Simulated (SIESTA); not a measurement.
## TaRu under changes of volume

One of the cells (15.794 Å³/atom); the others are scaled copies at fixed shape and fractional positions:

```
Ta Ru
1.0
     3.05300    0.00000    0.00000
     0.00000    3.05300    0.00000
     0.00000    0.00000    3.38900
Ta Ru
1 1
Direct
  0.50000 0.50000 0.50000
  0.00000 0.00000 0.00000
```

```yaml
Program: SIESTA 5.4.2
Functional: LDA
Potentials_or_basis: PseudoDojo 0.4 standard (LDA files)
Basis: DZP (energy shift 0.003 Ry; two zetas on semicore shells)
Grid_cutoff: 800 Ry
Energy_shift: 0.003 Ry
k_mesh: 9 × 9 × 8
Occupations: fermi-dirac, width 0.05 eV
Spin: no spin polarisation
```

```tsv
volume (Å³/atom)	energy over the lowest point (meV/atom)	pressure (GPa)
14.846	?	?
15.162	0.00	1.9
15.478	2.32	-4.1
15.794	15.68	-9.4
16.110	39.06	-14.2
16.426	71.46	-18.5
16.742	111.86	-22.4
```

Q: What does the run at 14.846 Å³/atom give?

A: Energy over the lowest point 10.18 meV/atom; pressure 8.5 GPa.

Worked out: A Birch-Murnaghan fit of order 3 (a polynomial in V^(-2/3)) to the other rows has its minimum at 15.26 Å³/atom with B0 = V·E''(V) = 293 GPa and B' = 4.2 at fixed shape and positions, which overstates the stiffness. It gives 10.07 meV/atom at 14.846 Å³/atom, against the run's 10.18, and -dE/dV = 8.5 GPa, against 8.5.

Energies are extrapolated to zero smearing.

Caveats: short orbitals over semicore shells can move pressures by several GPa; the basis of atomic orbitals isn't converged, which shifts pressures, moduli and gaps.

Time and hardware: 7 timed runs behind this (LDA single point; inputs of 2 atoms) took 99 s to 2 min of wall time each (median 1.7 min), on one thread of AMD EPYC 7R43 (Zen 3). Launch command of the longest: `siesta < TaRu.fdf > TaRu.out 2>&1`. The hosts were shared with other jobs.
